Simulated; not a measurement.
**Na2H6PtO6 — electric field gradients**

The cell is a computed structure from the Materials Project (it need not be an observed phase), atoms as given.

Space group P-3 (No. 147); a = 5.9177, c = 4.6162 Å, γ = 120.00°.

| site | Wyckoff | site symmetry | x | y | z |
| --- | --- | --- | --- | --- | --- |
| Na | 2d | 3.. | 0.6667 | 0.3333 | 0.9541 |
| H | 6g | 1 | 0.1850 | 0.3246 | 0.5933 |
| Pt | 1a | -3.. | 0.0000 | 0.0000 | 0.0000 |
| O | 6g | 1 | 0.2793 | 0.2947 | 0.7518 |

One atom of each set is listed.

All values are calculated (DFT, LDA, plane waves and PAW, scalar-relativistic, 420 eV cutoff, Γ-centred 5×5×5 k-points, Fermi–Dirac smearing 0.02 eV), not measured.

V_zz is the principal component of the electric field gradient with the largest magnitude, η = (V_xx − V_yy)/V_zz and C_Q = eQV_zz/h.

²³Na: I = 3/2, Q = 104.0 mb; ²H: I = 1, Q = 2.858 mb; ¹⁷O: I = 5/2, Q = -25.58 mb. Q values from Pyykkö, Mol. Phys. 116, 1328 (2018).

**Question.** What field gradients does the calculation give at each kind of site?

**Answer.** 

```json
{"site": "Na", "atoms": "2", "first shell": "6 O at 2.38–2.47 Å", "V_zz (10²¹ V/m²)": "0.67", "η": "0.00", "C_Q (MHz)": "1.68"}
{"site": "H", "atoms": "6", "first shell": "1 O at 0.99 Å; also 1 O at 1.92 Å", "V_zz (10²¹ V/m²)": "3.48", "η": "0.08", "C_Q (MHz)": "0.240"}
{"site": "Pt", "atoms": "1", "first shell": "6 O at 2.05 Å", "V_zz (10²¹ V/m²)": "0.94", "η": "0.00", "C_Q (MHz)": "–"}
{"site": "O", "atoms": "6", "first shell": "1 H at 0.99 Å, 1 Pt at 2.05 Å; also 1 H at 1.92 Å, 2 Na at 2.38–2.47 Å", "V_zz (10²¹ V/m²)": "-12.11", "η": "0.75", "C_Q (MHz)": "7.49"}
```

An axis of threefold or higher order runs through Na and Pt, so V_zz lies along it and η is zero. At H V_zz points along its bond to O (within 1°). At O V_zz stands upright on the plane of its two bonds (within 3°).

Pt has no stable isotope with a ground-state quadrupole moment in the table, so no C_Q is given.

At this cell the LDA pressure is -7 GPa, so with LDA the cell would shrink if it were relaxed. The largest force is 0.7 eV/Å, so the atoms aren't at the calculated equilibrium and relaxing them would move these values. Spin–orbit coupling is left out, which by the program's warning shifts gradients at and beside heavy atoms such as Pt by some per cent, and by up to a factor of two.

The run took 12 s of wall time (12 s of CPU time) and 0.61 GiB at its peak, on 1 thread of Intel Xeon Platinum 8488C (Sapphire Rapids) (x86_64; 64 cores open to the job, memory cap 2.5 GiB, no GPU), a shared host with a load of 0.6 a core.
